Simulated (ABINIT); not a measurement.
# Li2S (Fm-3m) in ABINIT: notebook, part 2 of 2

ABINIT 10.8.3 (patched build). Earlier steps stand in the parts before.

**4. Single point, LDA**

Contents of run.abi:

```
# Pseudopotentials
pp_dirpath "./"
pseudos "S.LDA_PW-JTH.xml, Li.LDA_PW-JTH.xml"

# Structure
acell 3*1.0 Angstrom
rprim
     0.0000000000     2.8445000000     2.8445000000
     2.8445000000     0.0000000000     2.8445000000
     2.8445000000     2.8445000000     0.0000000000
ntypat 2
znucl 16 3
natom 3
typat 1 2 2
xred
     0.0000000000     0.0000000000     0.0000000000
     0.7500000000     0.7500000000     0.7500000000
     0.2500000000     0.2500000000     0.2500000000

# Plane-wave basis
ecut 15.0
pawecutdg 30.0

# k points
kptopt 1
ngkpt 6 6 6
nshiftk 1
shiftk 0.0 0.0 0.0

# Exchange and correlation
ixc 7

# Bands and occupations
nband 10
occopt 3
tsmear 0.05 eV

# SCF cycle
nstep 100
tolvrs 1.0e-9

# Output
iomode 3
prtwf 0
prtden 0
prteig 0
prtebands 0
```

Potentials or basis: JTH PAW LDA v2.0.

The run is started by

```
> abinit run.abi > log 2>&1
```

run.abo:

```text
.Version 10.8.3 of ABINIT
 Symmetries : space group Fm -3 m (#225); Bravais cF (face-center cubic)
================================================================================
 Values of the parameters that define the memory need of the present run
     intxc =       0    ionmov =       0      iscf =      17    lmnmax =       9
     lnmax =       5     mgfft =      30  mpssoang =       2    mqgrid =    3001
     natom =       3  nloc_mem =       2    nspden =       1   nspinor =       1
    nsppol =       1      nsym =      48    n1xccc =       1    ntypat =       2
    occopt =       3   xclevel =       1
       mpw =         881          nfft =       27000          nkpt =          16
 PAW method is used; the additional fine FFT grid is defined by:
   mgfftf=        40    nfftf =     64000
================================================================================
================================================================================

--------------------------------------------------------------------------------
------------- Echo of variables that govern the present computation ------------
--------------------------------------------------------------------------------
 -outvars: echo values of preprocessed input variables --------
            acell      1.8897261259E+00  1.8897261259E+00  1.8897261259E+00 Bohr
              amu      3.20660000E+01  6.94100000E+00
             ecut      1.50000000E+01 Hartree
              ixc           7
         kptrlatt        6    0    0      0    6    0      0    0    6
          kptrlen      4.56111533E+01
            natom           3
            nband          10
            ngfft          30      30      30
          ngfftdg          40      40      40
             nkpt          16
            nstep         100
             nsym          48
           ntypat           2
           occopt           3
        pawecutdg      3.00000000E+01 Hartree
           prtden           0
        prtebands           0
           prteig           0
            prtwf           0
            rprim      0.0000000000E+00  2.8445000000E+00  2.8445000000E+00
                       2.8445000000E+00  0.0000000000E+00  2.8445000000E+00
                       2.8445000000E+00  2.8445000000E+00  0.0000000000E+00
          spgroup         225
           tolvrs      1.00000000E-09
           tsmear      1.83746611E-03 Hartree
            typat      1  2  2
           useylm           1
           xangst      0.0000000000E+00  0.0000000000E+00  0.0000000000E+00
                       4.2667500000E+00  4.2667500000E+00  4.2667500000E+00
                       1.4222500000E+00  1.4222500000E+00  1.4222500000E+00
            xcart      0.0000000000E+00  0.0000000000E+00  0.0000000000E+00
                       8.0629889477E+00  8.0629889477E+00  8.0629889477E+00
                       2.6876629826E+00  2.6876629826E+00  2.6876629826E+00
             xred      0.0000000000E+00  0.0000000000E+00  0.0000000000E+00
                       7.5000000000E-01  7.5000000000E-01  7.5000000000E-01
                       2.5000000000E-01  2.5000000000E-01  2.5000000000E-01
            znucl       16.00000    3.00000

================================================================================

 chkinp: Checking input parameters for consistency.

================================================================================
== DATASET  1 ==================================================================

--- !DatasetInfo
iteration_state: {dtset: 1, }
dimensions: {natom: 3, nkpt: 16, mband: 10, nsppol: 1, nspinor: 1, nspden: 1, mpw: 881, }
cutoff_energies: {ecut:  15.0, pawecutdg:  30.0, }
electrons: {nelect:   1.20000000E+01, charge:   0.00000000E+00, occopt:   3.00000000E+00, tsmear:   1.83746611E-03, }
meta: {optdriver: 0, ionmov: 0, optcell: 0, iscf: 17, paral_kgb: 0, }
...

 Exchange-correlation functional for the present dataset will be:
[... 104 lines left out ...]
 Atom  Sphere_radius  Integrated_density
    1        1.90380          3.61064177
    2        1.60265          2.08131267
    3        1.60265          2.08131267

================================================================================

 ----iterations are completed or convergence reached----

 Mean square residual over all n,k,spin=   91.202E-08; max=  98.508E-06
 reduced coordinates (array xred) for    3 atoms
       0.000000000000      0.000000000000      0.000000000000
       0.750000000000      0.750000000000      0.750000000000
       0.250000000000      0.250000000000      0.250000000000
 rms dE/dt=  6.3466E-29; max dE/dt=  6.7316E-29; dE/dt below (all hartree)
    1       0.000000000000      0.000000000000      0.000000000000
    2      -0.000000000000      0.000000000000      0.000000000000
    3       0.000000000000     -0.000000000000     -0.000000000000

 cartesian coordinates (angstrom) at end:
    1      0.00000000000000     0.00000000000000     0.00000000000000
    2      4.26675000000000     4.26675000000000     4.26675000000000
    3      1.42225000000000     1.42225000000000     1.42225000000000

 cartesian forces (hartree/bohr) at end:
    1     -0.00000000000000     0.00000000000000    -0.00000000000000
    2     -0.00000000000000     0.00000000000000     0.00000000000000
    3      0.00000000000000    -0.00000000000000    -0.00000000000000
 frms,max,avg= 1.0225127E-29 2.0871953E-29   0.000E+00  0.000E+00  0.000E+00 h/b

 cartesian forces (eV/Angstrom) at end:
    1     -0.00000000000000     0.00000000000000    -0.00000000000000
    2     -0.00000000000000     0.00000000000000     0.00000000000000
    3      0.00000000000000    -0.00000000000000    -0.00000000000000
 frms,max,avg= 5.2579717E-28 1.0732790E-27   0.000E+00  0.000E+00  0.000E+00 e/A
 length scales=  1.889726125908  1.889726125908  1.889726125908 bohr
              =  1.000000000000  1.000000000000  1.000000000000 angstroms
 Fermi (or HOMO) energy (hartree) =   0.09497   Average Vxc (hartree)=  -0.32297
 Eigenvalues (hartree) for nkpt=  16  k points:
 kpt#   1, nband= 10, wtk=  0.00463, kpt=  0.0000  0.0000  0.0000 (reduced coord)
  -1.55228   -1.55048   -0.37078    0.03369    0.03369    0.03369    0.18302    0.25486
   0.25486    0.25486
      occupation numbers for kpt#   1
   2.00000    2.00000    2.00000    2.00000    2.00000    2.00000    0.00000    0.00000
   0.00000    0.00000
 prteigrs : prtvol=0 or 1, do not print more k-points.

--- !EnergyTerms
iteration_state     : {dtset: 1, }
comment             : Components of total free energy in Hartree
kinetic             :  7.60480083312170E+00
hartree             :  4.14819492948660E+00
xc                  : -4.94306243417826E+00
Ewald energy        : -1.51124385701636E+01
psp_core            :  5.75020908868698E-01
local_psp           : -1.16757731637230E+01
PAW spherical_terms : -5.93580246939441E+00
internal            : -2.53390599659823E+01
'-kT*entropy'       :  9.39953108989036E-16
total_energy        : -2.53390599659823E+01
total_energy_eV     : -6.89510947844417E+02
...

--- !EnergyTermsDC
iteration_state     : {dtset: 1, }
comment             : '"Double-counting" decomposition of free energy'
band_energy         : -7.02454259437453E+00
Ewald energy        : -1.51124385701636E+01
psp_core            :  5.75020908868698E-01
xc_dc               : -3.64935913577322E+00
PAW spherical_terms : -1.27739040565569E-01
internal            : -2.53390584320082E+01
'-kT*entropy'       :  9.39953108989036E-16
total_energy_dc     : -2.53390584320082E+01
total_energy_dc_eV  : -6.89510906102857E+02
...

--- !EnergyTermsWithPAWCore
iteration_state     : {dtset: 1, }
comment             : 'Components of total free energy, including PAW core contributions'
Total energy        : -4.12975650663644E+02
Total energy DC     : -4.12975649129670E+02
Total energy (eV)   : -1.12376399403937E+04
Total energy DC (eV): -1.12376398986522E+04
...

 Cartesian components of stress tensor (hartree/bohr^3)
  sigma(1 1)=  8.44528309E-05  sigma(3 2)=  0.00000000E+00
  sigma(2 2)=  8.44528309E-05  sigma(3 1)=  0.00000000E+00
  sigma(3 3)=  8.44528309E-05  sigma(2 1)=  0.00000000E+00

-Cartesian components of stress tensor (GPa)         [Pressure= -2.4847E+00 GPa]
- sigma(1 1)=  2.48468807E+00  sigma(3 2)=  0.00000000E+00
- sigma(2 2)=  2.48468807E+00  sigma(3 1)=  0.00000000E+00
- sigma(3 3)=  2.48468807E+00  sigma(2 1)=  0.00000000E+00

== END DATASET(S) ==============================================================
================================================================================

 -outvars: echo values of variables after computation  --------
            acell      1.8897261259E+00  1.8897261259E+00  1.8897261259E+00 Bohr
           etotal     -2.5339058432E+01
            fcart     -4.1743906023E-30  4.1743906023E-30 -4.1743906023E-30
                      -1.6697562409E-29  4.1743906023E-30  8.3487812045E-30
                       2.0871953011E-29 -8.3487812045E-30 -4.1743906023E-30
            rprim      0.0000000000E+00  2.8445000000E+00  2.8445000000E+00
                       2.8445000000E+00  0.0000000000E+00  2.8445000000E+00
                       2.8445000000E+00  2.8445000000E+00  0.0000000000E+00
           strten      8.4452830875E-05  8.4452830875E-05  8.4452830875E-05
                       0.0000000000E+00  0.0000000000E+00  0.0000000000E+00
           xangst      0.0000000000E+00  0.0000000000E+00  0.0000000000E+00
                       4.2667500000E+00  4.2667500000E+00  4.2667500000E+00
                       1.4222500000E+00  1.4222500000E+00  1.4222500000E+00
             xred      0.0000000000E+00  0.0000000000E+00  0.0000000000E+00
                       7.5000000000E-01  7.5000000000E-01  7.5000000000E-01
                       2.5000000000E-01  2.5000000000E-01  2.5000000000E-01
 Calculation completed.
```

What came out:

* Free energy: -689.5109 eV
* Band gap on the k mesh: 3.17 eV, indirect (least direct gap 4.06 eV)
* Valence electrons inside the program's atomic spheres: S 3.61; Li 2.08

Caveat: the cutoff is too short for stress, so the log's stress isn't used.

**5. Single point, LDA**

Contents of run.abi:

```
# Pseudopotentials
pp_dirpath "./"
pseudos "S.upf, Li.upf"

# Structure
acell 4.0227304782 4.0227304782 4.0227304782 Angstrom
rprim
     0.0000000000     0.7071067812     0.7071067812
     0.7071067812     0.0000000000     0.7071067812
     0.7071067812     0.7071067812     0.0000000000
ntypat 2
znucl 16 3
natom 3
typat 1 2 2
xred
     0.0000000000     0.0000000000     0.0000000000
     0.7500000000     0.7500000000     0.7500000000
     0.2500000000     0.2500000000     0.2500000000

# Plane-wave basis
ecut 30.0

# k points
kptopt 1
ngkpt 6 6 6
nshiftk 1
shiftk 0.0 0.0 0.0

# Exchange and correlation
ixc 7

# Bands and occupations
nband 10
occopt 3
tsmear 0.00183747

# SCF cycle
nstep 100
tolvrs 1.0e-10

# Output
iomode 3
prtwf 0
prteig 0
prtebands 0
enunit 1
prtden 1
prtvha 1
prtvclmb 1
prtpot 1
prtelf 1
```

Potentials or basis: PseudoDojo NC SR LDA v0.4.1 standard.

The run is started by

```
> abinit run.abi > log 2>&1
```

Hardware: 1 thread of Arm Neoverse V2, shared host.

It converged, with:

```
Free energy                                           : -692.3695 eV
Band gap on the k mesh                                : 3.17 eV, indirect (least direct gap 4.08 eV)
Valence electrons inside the program's atomic spheres : S 3.91; Li 2.27
```

Levels at points of the mesh, in eV from the valence-band top:
```csv
k point,band 2,band 3,band 4,band 5,band 6,band 7,band 8,band 9,band 10
"(0.00, 0.00, 0.00)",-43.13,-11.00,0.00,0.00,0.00,4.08,6.01,6.01,6.01
"(0.50, 0.00, 0.00)",-43.16,-10.56,-2.95,-0.53,-0.53,5.94,6.37,6.37,8.22
"(0.50, 0.50, 0.00)",-43.15,-10.44,-2.20,-1.47,-1.47,3.17,6.96,10.86,10.86
```

Caveat: the cutoff is too short for stress, so the log's stress isn't used. A k mesh can miss the band edges.

**6. Overview**

```csv
level,potentials or basis,cell,cutoff (eV),fine-grid cutoff,gap on the mesh (eV),pressure (GPa)
PBEsol,PseudoDojo NC SR PBEsol v0.4.1 standard,cell strained at random,898,-,3.11,-1.0
SCAN,PseudoDojo NC SR PBE v0.5 stringent,as given,1442,-,3.87,-0.2
LDA,JTH PAW LDA v2.0,as given,408,816.342 eV,3.17,-
LDA,PseudoDojo NC SR LDA v0.4.1 standard,as given,816,-,3.17,-
```

Alike in all rows: task single point; no spin polarisation; k mesh 6 × 6 × 6; smearing fermi-dirac 0.05 eV.

Caveats: a meta-GGA on potentials with a model core is unreliable (some runs); the potentials were made for another functional, which shifts forces and pressure (some runs).

Total energies depend on the potentials used, so only differences within one code and one set of settings carry meaning.
